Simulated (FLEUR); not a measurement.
# BeSe under changes of volume

One of the cells (16.290 Å³/atom); the others are scaled copies at fixed shape and fractional positions:

```
Se Be
1.0
     0.00000    2.53500    2.53500
     2.53500    0.00000    2.53500
     2.53500    2.53500    0.00000
Se Be
1 1
Cartesian
  3.8025 3.8025 3.8025
  0.0000 0.0000 0.0000
```

* Program: FLEUR MaX-R8.1 (later development tree)
* Functional: PBEsol
* Potentials or basis: all-electron
* Basis: FLAPW
* Kmax: 4.64 1/bohr
* k mesh: 9 × 9 × 9
* Occupations: fermi-dirac, width 0.05 eV
* Spin: no spin polarisation

```csv
volume (Å³/atom),energy over the lowest point (meV/atom),gap on the mesh (eV)
15.313,41.08,2.33
15.639,24.69,2.38
15.965,?,?
16.290,4.95,2.47
16.616,0.75,2.52
16.942,0.00,2.56
17.268,2.19,2.60
```

Task: What does the run at 15.965 Å³/atom give?

Result: Energy over the lowest point 12.78 meV/atom; gap on the mesh 2.43 eV.

Worked out: A Birch-Murnaghan fit of order 3 (a polynomial in V^(-2/3)) to the other rows has its minimum at 16.86 Å³/atom with B0 = V·E''(V) = 79 GPa and B' = 4.0. It gives 12.77 meV/atom at 15.965 Å³/atom, against the run's 12.78. A straight line through the other rows of the gap, of slope 2.26 eV per unit of ln V, gives 2.43 eV, against the run's 2.43.

Energies are extrapolated to zero smearing.

Caveats: an odd mesh through Γ misses points on the zone boundary, where band edges often lie. Spin-orbit coupling on Se is left out.

Cost: 7 timed runs behind this (PBEsol equation of state; inputs of 2 atoms) took 82 to 99 s of wall time each (median 89 s), on one thread of AMD EPYC 7571. Launch command: `inpgen -f crystal.txt -profile fastHighL; fleur_MPI`. The hosts were shared with other jobs.
